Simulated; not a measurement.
Crystal: EuMg2Bi2.

```
Bi Eu Mg
1.0
     4.77160    0.00000    0.00000
    -2.38580    4.13233    0.00000
     0.00000    0.00000    7.83650
Bi Eu Mg
2 1 2
Cartesian
  0.0000 2.7549 5.8780
  2.3858 1.3774 1.9585
  0.0000 0.0000 0.0000
  0.0000 2.7549 2.9183
  2.3858 1.3774 4.9182
```

| Property | Result |
| --- | --- |
| Program | unnamed code |
| Task | relaxation of cell and atoms |
| Functional | BLYP |
| Potentials or basis | built-in PAW |
| Cutoff | 420 eV (not typed: the program's choice for these potentials) |
| k mesh | 7 × 7 × 4 |
| Occupations | fermi-dirac, width 0.05 eV |
| Spin | collinear spin, ferromagnetic start |
| Starting moments | [0.0, 0.0, 7.0, 0.0, 0.0] μB |

At the start: volume 30.90 Å³/atom.

**Question.** How do energy, volume and symmetry change on relaxing?

**Answer.** It ends after 4 steps and the volume is 33.48 Å³/atom (+8.3 %); space group P-3m1 (No. 164, to 0.05 Å); moment 6.99 μB per cell.

Step by step:
```
step  energy change (eV)  largest force (eV/Å)  volume (Å³)
   1              0.0000                0.0431       154.52
   2             -0.1017                0.0309       168.00
   3             -0.1037                0.0079       167.38
   4             -0.1067                0.0081       167.38
```

Final structure:
```
Bi Eu Mg
1.0
     4.90221    0.00000    0.00000
    -2.45110    4.24544    0.00000
     0.00000    0.00000    8.04255
Bi Eu Mg
2 1 2
Direct
  0.33333 0.66667 0.74780
  0.66667 0.33333 0.25220
  0.00000 0.00000 0.00000
  0.33333 0.66667 0.37172
  0.66667 0.33333 0.62828
```

Caveat: the plane-wave basis is chosen anew once the cell has moved, so the energies of steps on either side of that aren't comparable; without U or exact exchange the f levels are misplaced, which can close gaps and shift moments and volumes; the PAW data sets come from PBE, with cores solved anew for the run's functional, which leaves a small shift of forces and pressure.

The BLYP cell relaxation behind this (5 atoms in its input) took 30 s of wall time on 2 threads of Intel Xeon 6975P-C (Granite Rapids), with a peak memory of 0.71 GiB. The command was `dft run input.yaml --threads 2 --pin off --max-ram 5632MiB --backend cpu --events-out ev --progress --plain --runs-dir out`. The host was shared, and the program was a development build.
